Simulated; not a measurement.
# CsH: how the settings move a relaxation

Question: which choices in the input matter for CsH?

Method: reference: DFT, r2SCAN, PAW with the program's default frozen-core files, scalar-relativistic; relaxation of cell and atoms.

## 1. The system as given

Symmetry: Fm-3m, No. 225, cubic system. Conventional cell: a = 6.376 Å, b = 6.376 Å, c = 6.376 Å, α = 90.00°, β = 90.00°, γ = 90.00°. Around Cs (site symmetry m-3m) lie 6 H at 3.19 Å. H (site symmetry m-3m) has 6 Cs at 3.19 Å as nearest neighbours.

Structure file:

```cif
data_structure
_symmetry_space_group_name_H-M 'Fm-3m'
_symmetry_Int_Tables_number 225
_cell_length_a 6.3760
_cell_length_b 6.3760
_cell_length_c 6.3760
_cell_angle_alpha 90.000
_cell_angle_beta 90.000
_cell_angle_gamma 90.000
_cell_volume 259.21
loop_
_atom_site_label
_atom_site_type_symbol
_atom_site_symmetry_multiplicity
_atom_site_Wyckoff_symbol
_atom_site_fract_x
_atom_site_fract_y
_atom_site_fract_z
_atom_site_occupancy
Cs1 Cs 4 a 0.00000 0.00000 0.00000 1
H1 H 4 b 0.50000 0.00000 0.00000 1
```

## 2. Reference

Input file input.yaml:

```yaml
crystal:
  lattice:
    - [0.0, 3.188, 3.188]
    - [3.188, 0.0, 3.188]
    - [3.188, 3.188, 0.0]
  atoms:
    - { symbol: Cs, position: [0.0, 0.0, 0.0] }
    - { symbol: H, position: [0.5, 0.5, 0.5] }
kpoints:
  mp_grid: { grid: [12, 12, 12] }
scf:
  occupations: { method: fermi_dirac, width: 0.1 }
hamiltonian:
  xc: r2scan
  pseudopotentials: { kind: paw }
relax:
  f_tol: 0.002
  max_steps: 80
  cell: {}
output:
  forces: true
  stress: true
```

On the command line:

```sh
dft run input.yaml --threads 1 --pin off --max-ram 2560MiB --backend cpu --events-out ev --progress --plain --runs-dir out
```

Excerpt of the output:

```text
[...]
Basis set: ecut = 500 eV, 1639 PW (Γ), exchange–correlation on 144×144×144 points (64 copies of the dense FFT grid, shifted against one another)
[...]
k-points: 72 of 1728
[...]
SCF iter   1: F=—  HF=-5702.386747 eV  |F-HF|=—  |Δ(HF+E_count)|=         —  Δρ=3.43e-3  dr2=1.08e-2  dr2_τ=7.10e-4  ethr=1.77e-3  ⟨swp⟩=6.2  Hψ=5452  notcnv=0
preconditioner: auto → none  [insulator: Δε(μ)=2.765 eV  Ē_g=12.087 eV  σ=0.100 eV  W_gap=1.00  n_scr=14 (ndim 8)  ℏωp=13.0 eV  f_vac=0.019  D(μ)=0.00/eV (n_scr^D=0)  ε∞_Penn≈2.2]
SCF iter   2: F=—  HF=-5702.390521 eV  |F-HF|=—  |Δ(HF+E_count)|=   3.77e-3  Δρ=9.79e-4  dr2=4.05e-4  dr2_τ=7.72e-5  ethr=1.08e-4  ⟨swp⟩=2.0  Hψ=1807  notcnv=0
[...]
relax step   1: F+E_penalty+E_count = -5702.39068973 eV  Δ(F+E_penalty+E_count) = +0.000e0 eV  max|allowed force component| = 8.793e-31 eV/Å  Δτ_max = 0.0000 Å  P = +0.014 GPa  Ω = 64.801 Å³  (6 SCF iters, dr2 threshold 1.00e-7 eV, accepted)
[...]
SCF iter   4: F=—  HF=-5702.390690 eV  |F-HF|=—  |Δ(HF+E_count)|=  1.39e-10  Δρ=1.99e-7  dr2=2.83e-11  dr2_τ=1.99e-12  ethr=1.18e-12  ⟨swp⟩=2.1  Hψ=969  notcnv=0
SCF iter   5: F=-5702.390690 eV  HF=-5702.390690 eV  |F-HF|=9.09e-12  |Δ(HF+E_count)|=  1.27e-11  Δρ=7.14e-8  dr2=3.49e-12  dr2_τ=1.09e-13  ethr=1.00e-12  ⟨swp⟩=5.7  Hψ=2419  notcnv=0
[...]
relax step   2: F+E_penalty+E_count = -5702.39068973 eV  Δ(F+E_penalty+E_count) = -4.929e-10 eV  max|allowed force component| = 8.135e-31 eV/Å  Δτ_max = 0.0000 Å  P = +0.015 GPa  Ω = 64.801 Å³  stress off target by 1.45e-2 GPa  SCF on the basis re-selected at 
[...]
SCF converged after 5 iterations
Free energy (F): -5702.390690 eV
[...]
E sigma→0 (E₀):  -5702.390690 eV
[...]
Fermi energy:    4.447608 eV
[...]
  P = ⅓ Tr σ = 0.0145 GPa (0.145 kbar)
--- Relaxed structure (1 steps of the walk, 1 accepted, 1 SCFs on fresh bases) ---
[...]
```

It took 8.2 s on 1 thread of Intel Xeon Platinum 8488C (Sapphire Rapids), shared host; peak memory 0.63 GiB.

## 3. A further run, with the input changed

Changes to input.yaml since step 2:

```diff
@@ -9,5 +9,6 @@
 kpoints:
-  mp_grid: { grid: [12, 12, 12] }
+  mp_grid: { grid: [8, 8, 8] }
 scf:
-  occupations: { method: fermi_dirac, width: 0.1 }
+  occupations: { method: fixed }
+  eigensolver: { kind: davidson }
 hamiltonian:
@@ -22 +23,7 @@
   stress: true
+  write_density: true
+  write_potential: true
+  elf: true
+  volumetric_format: npy
+basis:
+  xc_grid: 3
```

On the command line:

```sh
dft run input.yaml --threads 1 --pin off --max-ram 2560MiB --backend cpu --events-out ev --progress --plain --runs-dir out
```

What it wrote, cut to the lines that bear on the results:

```text
[...]
Pseudopotentials: kind: paw
Pseudopotential: Cs, paw, valence charge 9, recommended cutoff 500 eV (meta_gga), Cs.paw
Pseudopotential: H, paw, valence charge 1, recommended cutoff 500 eV (meta_gga), H.paw
Functional definition: r2SCAN
[...]
davidson cushion auto → on  (no smearing: the cushion is to keep the highest requested band from converging to the state above it; pin scf.eigensolver.cushion to override)
Crystal: 2 atoms, lattice volume = 64.801 Å³
Basis set: ecut = 500 eV, 1639 PW (Γ), exchange–correlation on 108×108×108 points (27 copies of the dense FFT grid, shifted against one another)
Bands: 9, of which v1, the nominal top of the filled ones, is band 5 counted from 1 (4 counted from 0)
Symmetry: 48 space group operations
Space group: Fm-3m (ITA 225), of the structure as read, at distance tolerance 4.0e-5 Å
k-points: 29 of 512
[...]
SCF iter   1: F=—  HF=-5702.386251 eV  |F-HF|=—  |Δ(HF+E_count)|=         —  Δρ=3.21e-3  dr2=1.01e-2  dr2_τ=6.68e-4  ethr=1.77e-3  ⟨swp⟩=11.1  Hψ=1708  notcnv=0
[...]
relax step   1: F+E_penalty+E_count = -5702.39068782 eV  Δ(F+E_penalty+E_count) = +0.000e0 eV  max|allowed force component| = 5.300e-31 eV/Å  Δτ_max = 0.0000 Å  P = +0.014 GPa  Ω = 64.801 Å³  (6 SCF iters, dr2 threshold 1.00e-7 eV, accepted)
[...]
relax step   2: F+E_penalty+E_count = -5702.39068782 eV  Δ(F+E_penalty+E_count) = -1.399e-9 eV  max|allowed force component| = 5.567e-31 eV/Å  Δτ_max = 0.0000 Å  P = +0.015 GPa  Ω = 64.801 Å³  stress off target by 1.45e-2 GPa  SCF on the basis re-selected at this cell (its energy is not [...]
SCF converged after 5 iterations
Free energy (F): -5702.390688 eV
[...]
E sigma→0 (E₀):  -5702.390688 eV
Fermi energy:    3.056915 eV
[...]
--- Forces (eV/Å), atoms counted from 1 ---
  atom   1  Cs    -0.00000000    -0.00000000    -0.00000000
  atom   2  H      0.00000000    -0.00000000    -0.00000000
[...]
--- Stress (GPa, compression-positive) ---
        0.014520      -0.000000       0.000000
        0.000000       0.014520       0.000000
        0.000000      -0.000000       0.014520
  P = ⅓ Tr σ = 0.0145 GPa (0.145 kbar)
--- Band table (eV; the first three rows and the last of 29) ---
  k-point 0: bands = ["-18.9909", "-5.0914", "-5.0914", "-5.0914", "1.4216", "8.7608", "8.7608", "8.7608", "9.4081"]
[...]
--- Relaxed structure (1 steps of the walk, 1 accepted, 1 SCFs on fresh bases) ---
  F+E_penalty+E_count = -5702.39068782 eV   max|allowed force component| = 5.567e-31 eV/Å   (the final SCF, on the basis selected at the relaxed cell)
  cell:  # Å, volume = 64.8015 Å³
    - [0.0, 3.188, 3.188]
    - [3.188, 0.0, 3.188]
    - [3.188, 3.188, 0.0]
  atoms:
    - { symbol: Cs, position: [0.0, 0.0, 0.0] }
    - { symbol: H, position: [0.5, 0.5, 0.5] }
```

Run time: 6.4 s. Hardware: 1 thread of Intel Xeon Platinum 8488C (Sapphire Rapids), shared host; peak memory 0.46 GiB.

## 4. Can this result be trusted?

The run converged and reported no error. Convergence says nothing about whether the input makes sense.

Fixed occupations are right only where a gap separates filled from empty bands at every k-point. This system has one (2.68 eV on the mesh), so they are sound here.

The occupations need no remedy; a run with other occupations serves as a check.

Changing the k-point mesh, smearing, solver and numerical grids hardly moves the energy: 0.0 meV/atom.

## 5. A run with other settings

Changes to input.yaml since step 2:

```diff
@@ -9,7 +9,7 @@
 kpoints:
-  mp_grid: { grid: [12, 12, 12] }
+  mp_grid: { grid: [8, 8, 8] }
 scf:
-  occupations: { method: fermi_dirac, width: 0.1 }
+  occupations: { method: fixed }
 hamiltonian:
-  xc: r2scan
+  xc: pbesol
   pseudopotentials: { kind: paw }
```

On the command line:

```sh
dft run input.yaml --threads 1 --pin off --max-ram 2560MiB --backend cpu --events-out ev --progress --plain --runs-dir out
```

What it wrote, cut to the lines that bear on the results:

```text
[...]
Pseudopotentials: kind: paw
Pseudopotential: Cs, paw, valence charge 9, recommended cutoff 420 eV (normal), Cs.paw
Pseudopotential: H, paw, valence charge 1, recommended cutoff 420 eV (normal), H.paw
Functional definition: PBEsol
[...]
Crystal: 2 atoms, lattice volume = 64.801 Å³
Basis set: ecut = 420 eV, 1243 PW (Γ), exchange–correlation on 64×64×64 points (8 copies of the dense FFT grid, shifted against one another)
Bands: 9, of which v1, the nominal top of the filled ones, is band 5 counted from 1 (4 counted from 0)
Symmetry: 48 space group operations
Space group: Fm-3m (ITA 225), of the structure as read, at distance tolerance 4.0e-5 Å
k-points: 29 of 512
[...]
SCF iter   1: F=—  HF=-5601.797680 eV  |F-HF|=—  |Δ(HF+E_count)|=         —  Δρ=4.35e-3  dr2=1.28e-2  ethr=1.77e-3  ⟨swp⟩=4.3  Hψ=1668  notcnv=0  defer=50
[...]
--- Forces (eV/Å), atoms counted from 1 ---
  atom   1  Cs    -0.00000000     0.00000000     0.00000000
  atom   2  H      0.00000000    -0.00000000     0.00000000
[...]
--- Stress (GPa, compression-positive) ---
        0.020061      -0.000000      -0.000000
       -0.000000       0.020061      -0.000000
       -0.000000      -0.000000       0.020061
  P = ⅓ Tr σ = 0.0201 GPa (0.201 kbar)
--- Relaxed structure (3 steps of the walk, 3 accepted, 1 SCFs on fresh bases) ---
  F+E_penalty+E_count = -5601.79975617 eV   max|allowed force component| = 2.169e-30 eV/Å   (the final SCF, on the basis selected at the relaxed cell)
  cell:  # Å, volume = 61.0384 Å³
    - [-1.5285819417699848e-34, 3.1250561673594635, 3.1250561673594635]
    - [3.1250561673594635, 1.5286116098686772e-34, 3.1250561673594635]
    - [3.1250561673594635, 3.1250561673594635, 5.09566871388251e-35]
  atoms:
    - { symbol: Cs, position: [-9.439352378050152e-37, 1.101257777437992e-36, 1.1012577774351305e-36] }
    - { symbol: H, position: [0.49999999999999994, 0.49999999999999994, 0.49999999999999994] }
```

It took 3 s on 1 thread of Intel Xeon Platinum 8488C (Sapphire Rapids), shared host; peak memory 0.37 GiB.

## 6. Checking the result

The run converged and reported no error. Convergence says nothing about whether the input makes sense.

Fixed occupations are right only where a gap separates filled from empty bands at every k-point. This system has one (2.06 eV on the mesh), so they are sound here.

The occupations need no remedy; a run with other occupations serves as a check.

After a change of functional the difference of the totals has no physical meaning; the gap on the mesh goes from 2.68 to 2.06 eV and the final volume goes from 64.80 to 61.04 Å³. The k-point mesh and smearing changed too. Cost: 18 SCF cycles against 11, 3 s against 8.2 s.

## 7. Side by side

| run | ending | energy change | pressure (GPa) | gap (eV) | force (eV/Å) | cycles | time |
| --- | --- | --- | --- | --- | --- | --- | --- |
| reference | converged | 0 | 0.0 | 2.68 | 0.00 | 11 | 8.2 s |
| 1: mp_grid.grid [8, 8, 8], occupations.method fixed, eigensolver.kind davidson, xc_grid 3 | converged | 0.0 meV/atom (σ→0) | 0.0 | 2.68 | 0.00 | 11 | 6.4 s |
| 2: mp_grid.grid [8, 8, 8], occupations.method fixed, xc pbesol | converged | not comparable | 0.0 | 2.06 | 0.00 | 18 | 3 s |

Times don't compare one to one where runs were asked for different outputs or read a saved state (see the inputs); cycles may leave out searches for a lower state.

What this shows: «mp_grid.grid [8, 8, 8], occupations.method fixed, eigensolver.kind davidson, xc_grid 3» leaves the energy as it was. The gap of the reference lacks spin-orbit coupling, though the cell holds Cs.

These are semilocal Kohn-Sham gaps, which aren't the measured quantity. Such gaps usually fall short of the measured ones.
